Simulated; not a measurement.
YCu:

```
Y Cu
1.0
     3.45812    0.00000    0.00000
     0.00000    3.45812    0.00000
     0.00000    0.00000    3.45812
Y Cu
1 1
Cartesian
  0.0000 0.0000 0.0000
  1.7291 1.7291 1.7291
```

The cell comes from a database or a generator and needn't be the stable form of this composition.

| Property | Result |
| --- | --- |
| Program | unnamed code |
| Task | single point |
| Functional | PBE |
| Potentials or basis | all-electron LAPW, scalar-relativistic |
| Cutoff | 195 eV (chosen from the basis error) |
| Basis error allowed | 0.001 eV/atom |
| k mesh | 8 × 8 × 8 |
| Occupations | fermi-dirac, width 0.05 eV |
| Spin | no spin polarisation |

On this cell: pressure 1.4 GPa; largest force zero by symmetry; band gap on the k mesh none (metal or under the smearing width).

The same run follows on a disturbed copy (atoms moved at random, drawn with an rms of 0.05 Å):

```xyz
2
Lattice="3.4581 0.0000 0.0000 0.0000 3.4581 0.0000 0.0000 0.0000 3.4581" Properties=species:S:1:pos:R:3 pbc="T T T"
Y     0.0282   -0.0278    0.0517
Cu    1.7444    1.7629    1.6966
```

Task: What does the disturbed cell give?

Result: The energy (extrapolated to zero smearing) moves by +7.9 meV/atom; pressure 1.6 GPa; largest force 0.303 eV/Å; band gap on the k mesh none (metal or under the smearing width).

Forces in eV/Å, atoms in the order of the input:
```
Y   -0.038  0.178 -0.242
Cu   0.038 -0.179  0.242
```

Stress tensor (GPa, compression positive):
```
 1.61 -0.03  0.04
-0.03  1.59 -0.20
 0.04 -0.20  1.58
```

Of two timed runs behind this (PBE single point; inputs of 2 atoms), the shorter needed 5.5 s of wall time and the longer 60 s, on one thread of AMD EPYC 9R14 (Zen 4). Launch command: `dft run input.yaml --threads 1 --pin off --max-ram 3072MiB --backend cpu --events-out ev --progress --plain --runs-dir out`. The hosts were shared, and the program was a development build.
